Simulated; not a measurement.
**CaPd3O4: field gradients at two levels of theory**

Cell: a Materials Project structure (computed, not necessarily an observed phase).

```cif
data_CaPd3O4
_symmetry_space_group_name_H-M 'Pm-3n'
_symmetry_Int_Tables_number 223
_cell_length_a 5.7679
_cell_length_b 5.7679
_cell_length_c 5.7679
_cell_angle_alpha 90.000
_cell_angle_beta 90.000
_cell_angle_gamma 90.000
loop_
_atom_site_label
_atom_site_type_symbol
_atom_site_symmetry_multiplicity
_atom_site_Wyckoff_symbol
_atom_site_fract_x
_atom_site_fract_y
_atom_site_fract_z
Ca Ca 2 a 0.5000 0.5000 0.5000
Pd Pd 6 c 0.0000 0.5000 0.2500
O O 8 e 0.2500 0.2500 0.2500
```

One atom of each set is listed.

First run. All values are calculated (DFT, PBE, plane waves and PAW, scalar-relativistic, 420 eV cutoff, Γ-centred 4×4×4 k-points, Fermi–Dirac smearing 0.02 eV), not measured.

```json
{"site": "Pd", "V_zz (10²¹ V/m²)": "-7.86", "η": "0.00"}
{"site": "O", "V_zz (10²¹ V/m²)": "-12.44", "η": "0.00"}
```

Second run. The same atoms and settings, except that spin–orbit coupling is included (fully relativistic PAW files), the mesh is 6×6×6 and the Fermi–Dirac smearing is 0.05 eV.

Question: Given the first result, estimate the second.

Answer: 

```json
{"site": "Pd", "V_zz": "-7.53", "η": "0.00", "change of V_zz": "+0.33"}
{"site": "O", "V_zz": "-12.40", "η": "0.00", "change of V_zz": "+0.04"}
```

The largest change of V_zz is on Pd, from -7.86 to -7.53. In per cent, |V_zz| changes by -4 on Pd, 0 on O (all sites that start above 2). Sites without a gradient aren't listed.

With these PAW files V_zz is typically within 2 to 3 % of all-electron values, but misses above 10 % occur on Pd. Semilocal functionals make gaps too small and can close them, so the real compound need not be a metal.

Of two timed runs behind this (inputs of 16 atoms), the shorter needed 16 s of wall time and the longer 4.9 min, on one thread of Intel Xeon Platinum 8259CL (Skylake/Cascade Lake). Launch command: `dft run input.yaml --threads 1 --pin off --max-ram 2560MiB --backend cpu --events-out ev --progress --plain --runs-dir out`. The hosts were shared, and the program was a development build.
